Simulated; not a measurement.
The system is TaS2.

```
CELL_PARAMETERS angstrom
3.35000 0.00000 0.00000
-1.67500 2.90119 0.00000
0.00000 0.00000 5.86000
ATOMIC_POSITIONS crystal
Ta 0.99816 0.99674 0.00647
S 0.66697 0.31691 0.74661
S 0.34634 0.66966 0.25384
```

The cell isn't the ideal one: atoms moved at random, drawn with an rms of 0.05 Å.

```yaml
Program: an electronic-structure code
Task: relaxation of the atoms
Functional: PBE
Dispersion: D3(BJ)-ATM
Potentials_or_basis: PseudoDojo standard (PBE files)
Cutoff: 789 eV
Density_cutoff: 9470 eV
k_mesh: 9 × 9 × 5
Occupations: fermi-dirac, width 0.1 eV
Spin: non-collinear spin, ferromagnetic start, spin-orbit coupling
Starting_moments: "[[0.354, 0.354, 0.0], [0.0, 0.0, 0.0], [0.0, 0.0, 0.0]] μB"
```

At the start: volume 18.98 Å³/atom.

Q: Where does the relaxation end?

A: Over 4 steps the energy falls by 24.4 meV/atom; space group P-3m1 (No. 164, to 0.05 Å); moment 0.00 μB per cell.

The path:
| step | energy change (eV) | largest force (eV/Å) |
| --- | --- | --- |
| 1 | 0.0000 | 1.3775 |
| 2 | -0.0558 | 0.5281 |
| 3 | -0.0733 | 0.0280 |
| 4 | -0.0733 | 0.0003 |

Final structure:
```
Ta S
1.0
     3.35000    0.00000    0.00000
    -1.67500    2.90119    0.00000
     0.00000    0.00000    5.86000
Ta S
1 2
Cartesian
  0.0221 -0.0161 0.0135
  1.6971 0.9509 4.3364
  0.0221 1.9180 1.5506
```

Caveat: the starting moments weren't kept; the thresholds are loose for stress.

The run behind this (3 atoms in its input) took 15 min on 2 threads of Intel Xeon Platinum 8259CL (Skylake/Cascade Lake). Command: `dft run input.yaml --threads 2 --pin off --max-ram 5120MiB --backend cpu --events-out ev --progress --plain --runs-dir out`. The host was shared with other jobs. The program was a development build.
